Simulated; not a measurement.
HgS under changes of volume

One of the cells (21.736 Å³/atom); the others are scaled copies at fixed shape and fractional positions:

```
Hg S
1.0
     0.00000    2.79076    2.79076
     2.79076    0.00000    2.79076
     2.79076    2.79076    0.00000
Hg S
1 1
Direct
  0.00000 0.00000 0.00000
  0.50000 0.50000 0.50000
```

Measurements of this composition are mostly on another form, of space group No. 152.

```yaml
Program: an electronic-structure code
Functional: PBEsol
Potentials_or_basis: built-in PAW
Cutoff: "420 eV (not typed: the program's choice for these potentials)"
k_mesh: 8 × 8 × 8
Occupations: fermi-dirac, width 0.05 eV
Spin: no spin polarisation
```

```tsv
volume (Å³/atom)	energy over the lowest point (meV/atom)	pressure (GPa)
20.431	0.00	-0.8
20.866	4.28	-2.3
21.301	12.54	-3.7
21.736	24.30	-4.9
22.170	?	?
22.605	56.59	-6.9
23.040	76.39	-7.7
```

Q: What does the run at 22.170 Å³/atom give?

A: Energy over the lowest point 39.11 meV/atom; pressure -6.0 GPa.

Worked out: A Birch-Murnaghan fit of order 3 (a polynomial in V^(-2/3)) to the other rows has its minimum at 20.24 Å³/atom, just outside them, with B0 = V·E''(V) = 83 GPa and B' = 5.2. It gives 39.09 meV/atom at 22.170 Å³/atom, against the run's 39.11, and -dE/dV = -6.0 GPa, against -6.0.

Energies are extrapolated to zero smearing.

Caveats: the PAW data sets come from PBE, with cores solved anew for the run's functional, which leaves a small shift of forces and pressure.

Cost: 7 timed runs behind this (PBEsol single point; inputs of 2 atoms) took 1.4 to 3.4 s of wall time each (median 1.8 s), on one thread of Intel Xeon at 2.3 GHz. Launch command: `dft run input.yaml --threads 1 --pin off --max-ram 3584MiB --backend cpu --events-out ev --progress --plain --runs-dir out`. The hosts were shared, and the program was a development build.
